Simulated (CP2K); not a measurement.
NiS under changes of volume

One of the cells (13.562 Å³/atom); the others are scaled copies at fixed shape and fractional positions:

```
Ni S
1.0
     3.42500    0.00000    0.00000
    -1.71250    2.96614    0.00000
     0.00000    0.00000    5.34000
Ni S
2 2
Direct
  0.00000 0.00000 0.50000
  0.00000 0.00000 0.00000
  0.66667 0.33333 0.75000
  0.33333 0.66667 0.25000
```

| Item | Value |
| --- | --- |
| Program | CP2K 2026.2 |
| Functional | PBEsol |
| Potentials or basis | GTH_POTENTIALS Ni GTH-PBE-q18; POTENTIAL_UZH S GTH-PBE-q6; TZVP-MOLOPT-SR-GTH, TZVP-MOLOPT-PBE-GTH basis |
| Density cutoff | 8163 eV |
| k mesh | 9 × 9 × 5 |
| Occupations | fermi-dirac, width 0.05 eV |
| Spin | collinear spin, ferromagnetic start |
| Starting moments | [1.0, 1.0, 0.0, 0.0] μB |

| volume (Å³/atom) | energy over the lowest point (meV/atom) | pressure (GPa) |
| --- | --- | --- |
| 12.749 | 0.00 | 1.0 |
| 13.020 | 1.13 | -2.3 |
| 13.291 | 7.51 | -5.2 |
| 13.562 | 18.53 | -7.8 |
| 13.834 | 33.68 | -10.1 |
| 14.105 | 52.49 | -12.1 |
| 14.376 | ? | ? |

**Question.** What does the run at 14.376 Å³/atom give?

**Answer.** Energy over the lowest point 74.71 meV/atom; pressure -13.9 GPa.

Worked out: A Birch-Murnaghan fit of order 3 (a polynomial in V^(-2/3)) to the other rows has its minimum at 12.83 Å³/atom with B0 = V·E''(V) = 159 GPa and B' = 4.7 at fixed shape and positions, which overstates the stiffness. It gives 74.51 meV/atom at 14.376 Å³/atom, against the run's 74.71, and -dE/dV = -13.9 GPa, against -13.9.

Energies are extrapolated to zero smearing.

Caveats: the potentials were made for another functional, which shifts forces and pressure; the basis of atomic orbitals isn't converged, which shifts pressures, moduli and gaps.

Timing: 7 timed runs behind this (PBEsol single point; inputs of 4 atoms) took 16 to 26 s of wall time each (median 22 s), on 4 MPI ranks of AMD EPYC 9R45 (Zen 5). Launch command: `OMP_NUM_THREADS=1 mpirun -n 4 cp2k.psmp -i nis_eos.inp -o nis_eos.out`. The hosts were shared with other jobs, which can slow a run.
